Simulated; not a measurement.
GaP: O on a P site

Level of theory: PBE, collinear spin where a state has unpaired electrons to hold, scalar-relativistic; plane waves to 420 eV (PAW set soft_2), k-mesh 2×2×2 shifted by half a step.

The relaxed host crystal (Kohn–Sham gap 1.58 eV over the whole zone):

```yaml
crystal:
  lattice:
    - [0.00000, 2.75256, 2.75256]
    - [2.75256, 0.00000, 2.75256]
    - [2.75256, 2.75256, 0.00000]
  atoms:
    - { symbol: Ga, position: [0.00000, 0.00000, 0.00000] }
    - { symbol: P, position: [0.25000, 0.25000, 0.25000] }
```

Supercell of 32 atoms, rows of the matrix [[1,1,-3],[1,1,1],[1,-3,1]] times the cell vectors; O on a P site at (0.250, 0.250, 0.250) in fractions of the cell above. Atoms are relaxed at the host's cell; charged cells sit in a uniform background.

Distances from the O atom (Å), by shell of the perfect crystal:

```
shell  perfect crystal  charge +1  charge 0
 4 Ga             2.38       2.22      2.18
```

```tsv
charge	moment of the cell (μB)	moment on O (μB)	gap of the cell on the mesh (eV)	carriers
+1	0.00	0.00	1.18	none in the bands
0	0.50	0.01	0.00	level in the gap, partly filled
```

On this mesh the host's own supercell has a gap of 2.30 eV.

At charge 0 a level in the gap is left partly filled; a distortion or another spin state could split it and lower the energy.

Formation energy of the neutral defect: -0.28 eV, taking atoms from and to the elements' standard states (no corrections for gases), so it belongs to those chemical potentials alone.

A negative value doesn't mean that the atoms enter by themselves: with the elements as reservoirs, compounds of them would form first.

Charge-transition levels, with point-charge and potential-alignment terms: (+1/0) lies 0.76 eV above the valence band top. Lowest charge for a Fermi level at the valence band top: +1, at mid gap: 0, at the conduction band bottom: 0 (among the charges +1, 0).

Relaxed cell at charge +1:

```
GaP O_P charge 1
1.0
    -5.5051   -5.5051    5.5051
     5.5051    5.5051    5.5051
    -5.5051    5.5051   -5.5051
Ga O P
16 1 15
Direct
  0.2325 0.4825 0.2325
  0.5020 0.4983 0.0000
  0.2483 0.7520 0.0000
  0.7517 0.5037 0.7517
  0.4980 0.7480 0.7463
  0.2537 0.0017 0.7517
  0.0000 0.4983 0.5020
  0.7463 0.7480 0.4980
  0.4980 0.9963 0.4980
  0.2483 0.2500 0.5020
  0.0000 0.7520 0.2483
  0.7517 0.0017 0.2537
  0.5020 0.2500 0.2483
  0.0000 0.0175 0.0000
  0.7675 0.2500 0.0000
  0.0000 0.2500 0.7675
  0.0000 0.2500 0.0000
  0.2482 0.2500 0.7553
  0.0000 0.4982 0.7553
  0.5000 0.2500 0.5000
  0.2447 0.4947 0.4930
  0.0000 0.7500 0.5000
  0.7553 0.2500 0.2482
  0.4930 0.4947 0.2447
  0.2447 0.7430 0.2447
  0.0000 0.0053 0.2482
  0.7553 0.4982 0.0000
  0.5000 0.7500 0.0000
  0.2482 0.0053 0.0000
  0.7518 0.7570 0.7518
  0.5070 0.0018 0.7518
  0.7518 0.0018 0.5070
```

Caveats: semilocal functionals make gaps too small, which shifts levels too; small supercell, so energies and levels can be off by tenths of an eV; the atoms kept the symmetry of the start, so a distorted state could lie lower; the program doubts the potential alignment, as is usual in cells this small.

Timing: 6 of the runs behind this took 0.93 to 72 s of wall time each (median 5.9 s), on 8 threads of Arm Neoverse V1. Of these: PBE cell relaxation (2 atoms), 1.6 s; PBE phonon run, 5.3 s; PBE single point (32 atoms), 6.5 s; PBE relaxation (2 runs, 32 atoms), 23 to 72 s each. Launch command: `dft run input.yaml --threads 8 --pin off --max-ram 16384MiB --backend cpu --events-out ev --progress --plain --runs-dir out`. Each time covers all that its run computed. The machines were shared, so the times are rough. The program was a development build.
